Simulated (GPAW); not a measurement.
**CdS (Greenockite): relaxation of cell and atoms with RPBE**

Crystal: CdS (Greenockite).

```
CELL_PARAMETERS angstrom
4.15000 0.00000 0.00000
-2.07500 3.59401 0.00000
0.00000 0.00000 6.73700
ATOMIC_POSITIONS crystal
Cd 0.66667 0.33333 0.50000
Cd 0.33333 0.66667 0.00000
S 0.66667 0.33333 0.87500
S 0.33333 0.66667 0.37500
```

* Program: GPAW 26.7.0
* Task: relaxation of cell and atoms
* Functional: RPBE
* Potentials or basis: the program's PAW data sets (release 1.2.1) made for this functional
* Cutoff: 600 eV
* Basis: pw
* k mesh: 5 × 5 × 3
* Occupations: fermi-dirac, width 0.05 eV
* Spin: no spin polarisation
* Target pressure: 1 GPa
* Maxiter: 150
* Optimizer: FIRE
* Fmax: 0.01 eV/Å
* Max steps: 60
* Target pressure: 1 GPa
* Convergence: density=1e-06 energy=1e-06 eigenstates=1e-10

```
Relaxed volume                                         : 26.45 Å³/atom
Relaxed cell                                           : a = 4.220 Å, b = 4.220 Å, c = 6.862 Å, α = 90.00°, β = 90.00°, γ = 120.00°
Space group after relaxing (to 0.05 Å)                 : P6_3mc (No. 186)
Energy change on relaxing (the enthalpy is what falls) : -21.1 meV/atom
Ionic steps                                            : 18
Pressure after relaxing                                : 1.0 GPa
Largest force after relaxing                           : 0.007 eV/Å
Band gap on the k mesh                                 : 1.24 eV, direct
```

Forces in eV/Å, atoms in the order of the input:
```
Cd   0.000  0.000 -0.007
Cd   0.000  0.000 -0.007
S    0.000  0.000  0.006
S    0.000  0.000  0.006
```

Step by step:
```csv
step,energy change (eV),largest force (eV/Å),pressure (GPa),volume (Å³)
1,0.0000,0.0670,4.05,100.48
2,-0.0092,0.0575,3.82,100.84
3,-0.0254,0.0408,3.37,101.54
4,-0.0450,0.0203,2.78,102.54
5,-0.0640,0.0003,2.08,103.76
6,-0.0790,0.0156,1.35,105.14
7,-0.0882,0.0220,0.64,106.58
8,-0.0882,0.0215,0.65,106.57
9,-0.0881,0.0205,0.66,106.54
10,-0.0880,0.0190,0.68,106.51
11,-0.0878,0.0169,0.70,106.46
12,-0.0875,0.0146,0.73,106.41
13,-0.0872,0.0118,0.76,106.34
14,-0.0869,0.0088,0.79,106.27
15,-0.0864,0.0053,0.83,106.18
16,-0.0858,0.0013,0.88,106.08
17,-0.0851,0.0030,0.95,105.95
18,-0.0842,0.0065,1.01,105.81
```

Final structure:
```
Cd S
1.0
     4.21969    0.00000    0.00000
    -2.10985    3.65436    0.00000
     0.00000    0.00000    6.86181
Cd S
2 2
Cartesian
  2.1098 1.2181 3.4260
  0.0000 2.4362 -0.0049
  2.1098 1.2181 6.0089
  0.0000 2.4362 2.5780
```

Levels at points of the mesh, in eV from the valence-band top:
| k point | band 14 | band 15 | band 16 | band 17 | band 18 | band 19 | band 20 | band 21 | band 22 | band 23 |
| --- | --- | --- | --- | --- | --- | --- | --- | --- | --- | --- |
| (0.00, 0.00, 0.00) | -0.68 | -0.68 | -0.03 | 0.00 | 0.00 | 1.24 | 2.83 | 6.53 | 6.53 | 6.82 |

It took 4.3 min on 1 thread of Intel(R) Xeon(R) Platinum 8488C (Sapphire Rapids), on a shared host, peak memory 0.28 GiB.

Caveat: the real-space grid changes only in steps as the cell moves. Zero-point motion and thermal expansion aren't in these numbers.
